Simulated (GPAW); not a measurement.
# ZrS2 (P-3m1) in GPAW: a series of runs

One crystal, ZrS2, is run at these levels: r2SCAN, TB-mBJ; tasks: equation of state, single point.

Everything below comes from runs of GPAW 26.7.0. Logs are shortened: lines on timing, memory, paths and dates and some standing lists are left out, and cuts for length are marked. The log counts tension as positive stress, the text compression.

**The experiment to reproduce.**

“Stress-Tuned Optical Transitions in Layered 1T-MX2 (M= Hf, Zr, Sn; X= S, Se) Crystals”, 2022, arxiv:2210.12074 quotes, for a bulk crystal of ZrS2: band gap 1.68 eV (indirect).

The runs below are set against these values where they give the same quantity.

### 1 Starting point

Symmetry: P-3m1, No. 164, trigonal system. Conventional cell: a = 3.691 Å, b = 3.691 Å, c = 6.041 Å, α = 90.00°, β = 90.00°, γ = 120.00°. Around Zr (site symmetry -3m) lie 6 S at 2.57 Å. S (site symmetry 3m) is surrounded by 3 Zr at 2.57 Å.

The cell is a database's computed one.

### 2 Equation of state, r2SCAN

The input, run.py:

```python
from ase import Atoms
from ase.eos import EquationOfState
from ase.io import Trajectory
from ase.units import GPa
from gpaw import GPAW, PW

atoms = Atoms(['Zr', 'S', 'S'],
              cell=[[3.6913825498, 0.0, 0.0],
                    [-1.8456912749, 3.1968310632, 0.0],
                    [0.0, 0.0, 6.04107701]],
              scaled_positions=[[0.0, 0.0, 0.0],
                                [0.3333333333, 0.6666666667, 0.23790997],
                                [0.6666666667, 0.3333333333, 0.76209003]],
              pbc=True)

traj = Trajectory('eos.traj', 'w')
volumes, energies = [], []
for x in [0.94, 0.96, 0.98, 1.0, 1.02, 1.04, 1.06]:
    a = atoms.copy()
    a.set_cell(atoms.cell * x**(1 / 3), scale_atoms=True)
    calc = GPAW(mode=PW(600),
                xc='MGGA_X_R2SCAN+MGGA_C_R2SCAN',
                kpts={'size': (7, 7, 4), 'gamma': True},
                occupations={'name': 'fermi-dirac', 'width': 0.05},
                nbands=24,
                convergence={'density': 1e-05, 'energy': 1e-05},
                maxiter=150,
                txt=f'eos-{x:.2f}.txt')
    a.calc = calc
    energies.append(a.get_potential_energy(force_consistent=True))
    volumes.append(a.get_volume())
    p = -a.get_stress()[:3].mean() / GPa
    calc.write(f'eos-{x:.2f}.gpw')
    traj.write(a)
    print(f'{x:.2f} {volumes[-1]:10.4f} A^3 {energies[-1]:14.6f} eV {p:9.3f} GPa', flush=True)

v0, e0, B = EquationOfState(volumes, energies, eos='birchmurnaghan').fit()
print(f'V0 = {v0:.4f} A^3, E0 = {e0:.6f} eV, B0 = {B / GPa:.2f} GPa')
```

Potentials or basis: GPAW PAW data sets (gpaw-data 1.2.1), pw.

Started as:

```bash
> OMP_NUM_THREADS=1 python run.py
```

The program printed:

```text
__  _  _
 | _ |_)|_||  |
 |__||  | ||/\| - 26.7.0

Input parameters:
  mode=PW(ecut=600.0),
  convergence={'density': 1e-05, 'energy': 1e-05},
  kpts=MonkhorstPack(size=(7, 7, 4), gamma=True),
  maxiter=150,
  nbands=24,
  occupations=Occupations(name='fermi-dirac', width=0.05),
  xc=XC(name='MGGA_X_R2SCAN+MGGA_C_R2SCAN')

Diagonalizing LCAO Hamiltonian
Converting LCAO to pw mode

            S

         S

       Zr

Atoms  # Å, Bohr magnetons
|   | symbol |         x |        y |        z |    initial magnetic moments |
|---|--------|-----------|----------|----------|-----------------------------|
| 0 |     Zr |  0.000000 | 0.000000 | 0.000000 | ( 0.0000,  0.0000,  0.0000) |
| 1 |      S | -0.000000 | 2.087714 | 1.407893 | ( 0.0000,  0.0000,  0.0000) |
| 2 |      S |  1.808014 | 1.043857 | 4.509862 | ( 0.0000,  0.0000,  0.0000) |

Unit cell  # Å
| periodic |         x |        y |        z |  lengths |     angles |
|----------|-----------|----------|----------|----------|------------|
|      yes |  3.616027 | 0.000000 | 0.000000 | 3.616027 |  90.000000 |
|      yes | -1.808014 | 3.131571 | 0.000000 | 3.616027 |  90.000000 |
|      yes |  0.000000 | 0.000000 | 5.917755 | 5.917755 | 120.000000 |

Number of symmetries: 12
Symmetry operations  # r_c * U_cc + t_c -> r_c
|    | kind |            matrix            |
|----|------|------------------------------|
|  0 |  σ   |  1, 1, 0,  0,-1, 0,  0, 0, 1 |
|  1 |  S6  |  1, 1, 0, -1, 0, 0,  0, 0,-1 |
|  2 |  E   |  1, 0, 0,  0, 1, 0,  0, 0, 1 |
|  3 |  C2  |  1, 0, 0, -1,-1, 0,  0, 0,-1 |
|  4 |  C2  |  0, 1, 0,  1, 0, 0,  0, 0,-1 |
|  5 |  C3  |  0, 1, 0, -1,-1, 0,  0, 0, 1 |
|  6 |  S6  |  0,-1, 0,  1, 1, 0,  0, 0,-1 |
|  7 |  σ   |  0,-1, 0, -1, 0, 0,  0, 0, 1 |
|  8 |  σ   | -1, 0, 0,  1, 1, 0,  0, 0, 1 |
|  9 |  i   | -1, 0, 0,  0,-1, 0,  0, 0,-1 |
| 10 |  C3  | -1,-1, 0,  1, 0, 0,  0, 0, 1 |
| 11 |  C2  | -1,-1, 0,  0, 1, 0,  0, 0,-1 |

BZ-sampling:
  Number of BZ points: 196
  Number of IBZ points: 28

  Monkhorst-Pack size: [7, 7, 4]
  Monkhorst-Pack shift: [0.0, 0.0, 0.125]

K-points  # in reciprocal-cell coordinates
|     |                                coordinates |     weight |
|-----|--------------------------------------------|------------|
|   0 | (  0.00000000,   0.00000000,   0.00000000) | 0.00510204 |
|   1 | (  0.00000000,   0.00000000,   0.25000000) | 0.01020408 |
|   2 | (  0.00000000,   0.00000000,   0.50000000) | 0.00510204 |
|   3 | (  0.14285714,   0.00000000,  -0.25000000) | 0.03061224 |
|   4 | (  0.14285714,   0.00000000,   0.00000000) | 0.03061224 |
|   5 | (  0.14285714,   0.00000000,   0.25000000) | 0.03061224 |
|   6 | (  0.14285714,   0.00000000,   0.50000000) | 0.03061224 |
|   7 | (  0.28571429,  -0.14285714,   0.00000000) | 0.03061224 |
|   8 | (  0.28571429,  -0.14285714,   0.25000000) | 0.06122449 |
|   9 | (  0.28571429,  -0.14285714,   0.50000000) | 0.03061224 |
| ... |                                            |            |
|  27 | (  0.42857143,   0.42857143,   0.50000000) | 0.03061224 |

Plane wave coefficients: 2258
Cutoff: 600.0 eV

Spin-components: 1 (collinear spins)
Bands:           24
Projectors:      16
Spin-degeneracy: 2
Datatype:        complex128

Parallelization:
  kpt:    1
  domain: 1
  band:   1

Density:
  Valence electrons: 24.0
  Components: 1
  Grid points: [21 21 35]
  Charge: 0.0  # |e|

Potential:
  Grid points: [21 21 35]

species:
  Zr:
    name:    Zirconium
    Z:       40.0
    valence: 12
    core:    28
    charge:  0.0  # [|e|]
    compensation charges:
      type: gauss
      rc: 0.40  # [Å]
      lmax: 2
    cutoffs:
      filter: 2.39  # [Å]
      core: 1.59  # [Å]
    projectors
    | kind |    occ | energy [eV] | rcut [Å] |
    |------|--------|-------------|----------|
    |   4s |  2.000 |     -54.478 |    1.323 |
    |   5s |  2.000 |      -4.438 |    1.323 |
    |   4p |  6.000 |     -32.467 |    1.334 |
    |   5p |  0.000 |      -1.470 |    1.334 |
    |   4d |  2.000 |      -3.600 |    1.244 |
    |    d |        |      23.611 |    1.244 |

    Using partial waves for Zr as LCAO basis

  S:
    name:    Sulfur
    Z:       16.0
    valence: 6
    core:    10
    charge:  0.0  # [|e|]
    compensation charges:
      type: gauss
      rc: 0.24  # [Å]
      lmax: 2
    cutoffs:
      filter: 1.77  # [Å]
      core: 1.66  # [Å]
    projectors
    | kind |    occ | energy [eV] | rcut [Å] |
    |------|--------|-------------|----------|
    |   3s |  2.000 |     -17.254 |    0.974 |
    |   3p |  4.000 |      -7.008 |    0.979 |
    |    s |        |       9.957 |    0.974 |
    |    p |        |      20.203 |    0.979 |
    |    d |        |       0.000 |    0.900 |

    Using partial waves for S as LCAO basis

Reference energy: -119608.811030  # eV

eigensolver:
  PPCG
  Converge bands: occupied
  niter=2

density mixing:
  MSR1-Mixer
  Pratt-step length: 0.05
  Maximum mixing coefficient: 0.75
  Old densities: 10
  SVD Regularization: 0.005
  Good broyden scale: 1.0
  Trust region scale: 1.0
  Backstep threshold: 4.0
  History deletion threshold: 6.0
  Fourier metric: weight=20.0, sigma=0.015

occupation numbers:
  Fermi-Dirac:
    width: 0.0500  # eV

poisson solver:
  ecut: 4800.0  # eV

xc functional:
  name: MGGA_X_R2SCAN+MGGA_C_R2SCAN with 2 nearest neighbor stencil

convergence criteria:
[... 6 lines left out ...]
|iter     | |      energy | eigst |  dens |
|---------|-|-------------|-------|-------|
|iter:   1| |  -46.754431 | +0.21 |       |
|iter:   2| |  -40.169631 | -1.16 | -1.07 |
|iter:   3| |-3391825.018981 | +6.20 | -1.05 |
|iter:   4| |  -34.683254 | +1.84 | +2.00 |
|iter:   5| |  -38.867143 | +1.16 | -0.24 |
|iter:   6| |  -39.717453 | -0.60 | -1.29 |
|iter:   7| |  -39.705447 | -2.12 | -1.55 |
|iter:   8| |  -39.699406 | -2.90 | -1.93 |
|iter:   9| |  -39.698845 | -3.27 | -2.24 |
|iter:  10| |  -39.699009 | -4.65 | -2.92 |
|iter:  11| |  -39.699011c| -5.72 | -3.41 |
|iter:  12| |  -39.699010c| -7.03 | -3.93 |
|iter:  13| |  -39.699010c| -7.65c| -4.59 |
|iter:  14| |  -39.699010c| -8.40c| -5.07c|

Converged in 14 steps
Energy contributions relative to reference atoms: (reference = -119608.811030)

Energy contributions:
  Kinetic:          16.963741
  Coulomb:         -18.825470
  Zero:              0.168431
  External:          0.000000
  Xc:              -38.005713
  Entropy:          -0.000000
  Spinorbit:         0.000000
  ----------------------------
  Free energy:     -39.699010
  Extrapolated:    -39.699010

dipole moment: (-6.602954, -11.436651, -21.611930)  # |e|*Ang

Fermi level: 5.653
Eigenvalues  # (at kpt = [0.000, 0.000, 0.000])
| band index |      eig [eV] | occ [0-2] |
|------------|---------------|-----------|
|          0 |       -45.442 |     2.000 |
|        ... |               |           |
|          4 |        -8.432 |     2.000 |
|          5 |        -6.781 |     2.000 |
|          6 |         0.388 |     2.000 |
|          7 |         1.877 |     2.000 |
|          8 |         1.877 |     2.000 |
|          9 |         4.893 |     2.000 |
[... 8 lines left out ...]
|         18 |        11.950 |     0.000 |
|         19 |        15.246 |     0.000 |
|        ... |               |           |
|         23 |        19.973 |     0.000 |

Gap: 1.358 eV
Transition (v -> c):
  (s=0, k=4, n=11, [0.14, 0.00, 0.00]) -> (s=0, k=21, n=12, [0.43, 0.00, 0.50])
Direct/indirect transitions are different
Direct gap: 1.987 eV
Transition at: (s=0, k=0, n=11, [0.00, 0.00, 0.00])

Stress tensor  # eV/Ang^3
|         x |         y |         z |
|-----------|-----------|-----------|
| -0.042158 |  0.000000 |  0.000000 |
|  0.000000 | -0.042158 | -0.000000 |
|  0.000000 | -0.000000 | -0.034397 |

# Writing to eos-0.94.gpw (mode='')
```

Wall time 13 min (1 thread of Arm Neoverse V2, shared host); peak memory 0.91 GiB.

Results:

```
Equilibrium volume                        : 23.74 Å³/atom (rough: see the caveat)
Bulk modulus at fixed shape and positions : 94 GPa (rough)
```

Energy against volume, from the lowest point:
| volume (Å³/atom) | energy (meV/atom) |
| --- | --- |
| 22.337 | 26.91 |
| 22.813 | 11.38 |
| 23.288 | 2.63 |
| 23.763 | 0.00 |
| 24.238 | 2.96 |
| 24.714 | 10.80 |
| 25.189 | 23.28 |

Caveat: the cell was scaled at fixed shape and fractional positions, which overstates the stiffness of a crystal with free parameters, most of all of layers and chains; the PAW data sets were made with another functional, which shifts forces and pressure a little.

### 3 Single point, TB-mBJ

The input, run.py:

```python
from ase import Atoms
from ase.dft.bandgap import bandgap
from ase.io import write
from gpaw import GPAW, PW

atoms = Atoms(['Zr', 'S', 'S'],
              cell=[[3.6913825498, 0.0, 0.0],
                    [-1.8456912749, 3.1968310632, 0.0],
                    [0.0, 0.0, 6.04107701]],
              scaled_positions=[[0.0, 0.0, 0.0],
                                [0.3333333333, 0.6666666667, 0.23790997],
                                [0.6666666667, 0.3333333333, 0.76209003]],
              pbc=True)

calc = GPAW(mode=PW(600),
            xc='TB09',
            kpts={'size': (8, 8, 4), 'gamma': True},
            occupations={'name': 'fermi-dirac', 'width': 0.05},
            nbands=24,
            convergence={'density': 1e-05, 'energy': 1e-05},
            eigensolver='cg',
            maxiter=150,
            txt='gpaw.txt')
atoms.calc = calc
energy = atoms.get_potential_energy()
calc.write('gs.gpw')
write('result.traj', atoms)
print('Fermi level:', round(calc.get_fermi_level(), 4), 'eV')
print(f'Gap: {bandgap(calc)[0]:.4f} eV, direct: {bandgap(calc, direct=True)[0]:.4f} eV')
```

Potentials or basis: GPAW PAW data sets for LDA (gpaw-data 1.2.1), pw.

Started as:

```bash
> OMP_NUM_THREADS=1 python run.py
```

Wall time 3.4 min (1 thread of Arm Neoverse V2, shared host); peak memory 0.32 GiB.

Results (log left out):

| Item | Value |
| --- | --- |
| Band gap on the k mesh | 1.50 eV, indirect (least direct gap 2.01 eV) |

Levels at points of the mesh, in eV from the valence-band top:
```tsv
k point	band 8	band 9	band 10	band 11	band 12	band 13	band 14	band 15	band 16	band 17
(0.00, 0.00, 0.00)	-2.85	-2.85	-0.16	-0.16	-0.03	1.97	1.98	2.89	5.07	5.07
(0.00, 0.00, 0.50)	-2.83	-2.83	-1.36	-0.24	-0.24	1.95	1.96	3.20	5.32	5.32
(0.50, 0.50, 0.00)	-2.54	-2.43	-2.21	-1.51	-1.17	1.63	3.58	3.87	5.68	6.09
(0.50, 0.50, 0.50)	-2.85	-2.64	-2.13	-1.00	-0.76	1.50	3.57	3.87	5.36	6.44
```

Caveat: a model potential gives levels but no total energy; the PAW data sets were made with another functional, which shifts forces and pressure a little.

### 4 Against experiment

Step 3. Measured gap of ZrS2: 1.68 eV (indirect; quoted in “Stress-Tuned Optical Transitions in Layered 1T-MX2 (M= Hf, Zr, Sn; X= S, Se) Crystals”, 2022, arxiv:2210.12074). This calculation gives 1.50 eV (-0.18 eV). Spin-orbit coupling on Zr is left out. The value is that of TB-mBJ on a finite k mesh, which can miss the band edges, without temperature or zero-point motion. The cell is a database's relaxed one, not the measured one, which moves gaps too.
